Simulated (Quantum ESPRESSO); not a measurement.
## Nb2InSe4 in Quantum ESPRESSO: the effect of smearing width

Nb2InSe4, a slab with vacuum:

```
Se Nb In
1.0
     3.45982    0.00000    0.00000
    -1.72991    2.99629    0.00000
     0.00000    0.00000   27.64021
Se Nb In
4 2 1
Direct
  0.66667 0.33333 0.27134
  0.66667 0.33333 0.39192
  0.66667 0.33333 0.60808
  0.66667 0.33333 0.72866
  0.00000 0.00000 0.33163
  0.00000 0.00000 0.66837
  0.66667 0.33333 0.50000
```

Alike in all runs:

| Quantity | Value |
| --- | --- |
| Program | Quantum ESPRESSO 7.5 |
| Task | work function |
| Functional | PBE |
| Potentials or basis | PseudoDojo 0.4.1 SR PBE standard |
| Cutoff | 1170 eV |
| Density cutoff | 4680 eV |
| k mesh | 4 × 4 × 1 |
| Spin | no spin polarisation |

```csv
smearing width,occupations,largest force (eV/Å),work function (eV)
0.01,"cold, width 0.01 eV",0.30,5.59
0.025,"cold, width 0.025 eV",0.30,5.59
0.05,"cold, width 0.05 eV",0.32,5.60
0.1,"cold, width 0.1 eV",0.34,5.62
0.2,"cold, width 0.2 eV",?,?
```

Problem. What does the run with smearing width 0.2 give?

Solution. Largest force 0.22 eV/Å; work function 5.55 eV.

Worked out: A straight line through the other rows of the largest force, of slope 0.477 eV/Å per unit of smearing width, extrapolates to 0.39 eV/Å, against the run's 0.22. A straight line through the other rows of the work function, of slope 0.353 eV per unit of smearing width, extrapolates to 5.65 eV, against the run's 5.55.

Caveats: all runs use coarse meshes.

Timing: 5 timed runs behind this needed 1.8 to 2.1 min of wall time each (median 1.9 min), on 2 MPI ranks of Arm Neoverse V2. The hosts were shared with other jobs, which can slow a run.
